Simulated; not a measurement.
Crystal: LaI2.

```
La I
1.0
    -1.96100    1.96100    6.98500
     1.96100   -1.96100    6.98500
     1.96100    1.96100   -6.98500
La I
1 2
Direct
  0.00000 0.00000 0.00000
  0.63500 0.63500 0.00000
  0.36500 0.36500 0.00000
```

* Program: an electronic-structure code
* Task: relaxation of cell and atoms
* Functional: LDA
* Potentials or basis: built-in PAW
* Cutoff: 420 eV (not typed: the program's choice for these potentials)
* k mesh: 10 × 10 × 10
* Occupations: fermi-dirac, width 0.05 eV
* Spin: no spin polarisation

At the start: volume 35.81 Å³/atom.

Q: How do energy, volume and symmetry change on relaxing?

A: It ends after 6 steps and the volume is 33.58 Å³/atom (-6.2 %); space group I4/mmm (No. 139, to 0.05 Å).

The path:
```
step  energy change (eV)  largest force (eV/Å)  volume (Å³)
   1              0.0000                0.2744       107.44
   2             -0.0456                0.1796       101.35
   3             -0.0511                0.0444       100.73
   4             -0.0518                0.0063       100.96
   5             -0.0519                0.0019       100.74
   6             -0.0509                0.0019       100.74
```

Final structure:
```
La I
1.0
    -1.92264    1.92264    6.81314
     1.92264   -1.92264    6.81314
     1.92264    1.92264   -6.81314
La I
1 2
Direct
  0.00000 0.00000 0.00000
  0.63581 0.63581 0.00000
  0.36419 0.36419 0.00000
```

Caveat: the plane-wave basis is chosen anew once the cell has moved, so the energies of steps on either side of that aren't comparable; an odd number of electrons without spin polarisation forces a metal; a magnetic or distorted state may lie lower; the PAW data sets come from PBE, with cores solved anew for the run's functional, which leaves a small shift of forces and pressure.

Timing: the LDA cell relaxation behind this (3 atoms in its input) took 66 s on 2 threads of Arm Neoverse V1, with a peak memory of 0.54 GiB. Command: `dft run input.yaml --threads 2 --pin off --max-ram 5632MiB --backend cpu --events-out ev --progress --plain --runs-dir out`. The host was shared, and the program was a development build.
